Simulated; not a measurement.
**CsAu: the band gap up the ladder of functionals**

The task here is to estimate one member of a computed series from the others.

The runs shown are made with an electronic-structure code. PAW datasets, plane waves. Computed at 0 K without zero-point motion; spin polarisation is off.

## The system as given

The cell was relaxed beforehand with r2SCAN.

Space group Pm-3m (No. 221), cubic; conventional cell a = 4.277 Å, 39.11 Å³ an atom. Around Cs lie 8 Au at 3.70 Å; around Au lie 8 Cs at 3.70 Å.

As a file:

Space group Pm-3m (No. 221). a = 4.277 Å, b = 4.277 Å, c = 4.277 Å, α = 90.00°, β = 90.00°, γ = 90.00°
```csv
atom,site,symmetry,x,y,z
Cs,1a,m-3m,0.0000,0.0000,0.0000
Au,1b,m-3m,0.5000,0.5000,0.5000
```

The first run:

Contents of input.yaml:

```yaml
crystal:
  lattice:
    - [4.2766687679, 0.0, 0.0]
    - [0.0, 4.2766687679, 0.0]
    - [0.0, 0.0, 4.2766687679]
  atoms:
    - { symbol: Cs, position: [0.0, 0.0, 0.0] }
    - { symbol: Au, position: [0.5, 0.5, 0.5] }
kpoints:
  mp_grid: { grid: [6, 6, 6] }
  band_path:
    path:
      - [[0.0, 0.0, 0.0], [-2.452852140289e-50, 0.5, -1.200891035461e-34], [0.5, 0.5, -9.757239663124e-35], [0.0, 0.0, 0.0], [0.5, 0.5, 0.5], [-2.452852140289e-50, 0.5, -1.200891035461e-34]]
      - [[0.5, 0.5, 0.5], [0.5, 0.5, -9.757239663124e-35]]
    npoints: 10
hamiltonian:
  xc: pbe
scf:
  occupations: { method: fermi_dirac, width: 0.02 }
  n_extra_bands: 4
output:
  forces: true
  stress: true
  eigenvalues: true
```

Started as:

```console
> dft run input.yaml --threads 2 --pin off --max-ram 2211MiB --backend cpu --events-out ev --progress --plain --runs-dir out
```

Among the steps run: PBE band path; Single point with r2SCAN; HSE06; PBE+SOC; Single point with PBE0; LDA; DDH-PBE0 at the same geometry; HSE06+SOC at the same geometry; r2SCAN0; Hartree-Fock.

One table of the session follows, with a row left open; its other results are not shown here.

| level | gap (eV) |
| --- | --- |
| PBE | 0.99 |
| r2SCAN | 1.32 |
| HSE06 | 1.18 |
| PBE+SOC | 0.96 |
| PBE0 | 1.78 |
| LDA | ? |
| DDH-PBE0 | 1.57 |
| HSE06+SOC | 1.16 |
| r2SCAN0 | 2.07 |
| Hartree-Fock | 4.56 |

**Question.** Estimate the row for LDA.

As computed: gap (eV): 0.91. In the column «gap (eV)» it is the lowest.

Meshes: PBE 6×6×6, r2SCAN 6×6×6, HSE06 4×4×4, PBE+SOC 6×6×6, PBE0 4×4×4, LDA 6×6×6, DDH-PBE0 4×4×4, HSE06+SOC 4×4×4, r2SCAN0 4×4×4, Hartree-Fock 4×4×4

In words: The gap runs from 0.91 eV (LDA) to 4.56 eV (Hartree-Fock). PBE reaches 84 % of the HSE06 value, and r2SCAN 112 %. PBE0 lies 0.60 eV above HSE06, which differs from it by screening the long-range exchange.

Limits of these values: Warnings in the runs' records: stress exchange threshold loose, stress scf threshold loose.

Cost: 10 timed runs behind this (inputs of 2 atoms) needed 1 s to 2.6 min of wall time each (median 32 s), on 2 threads of Arm Neoverse V2. Among them: LDA single point, 1 s; PBE band structure, 1.5 s; r2SCAN single point, 2.4 s; PBE0 single point, 31 s; HSE06 single point, 32 s; r2SCAN0 single point, 37 s. The times give a sense of scale, and aren't a controlled comparison. The hosts were shared, and the program was a development build.
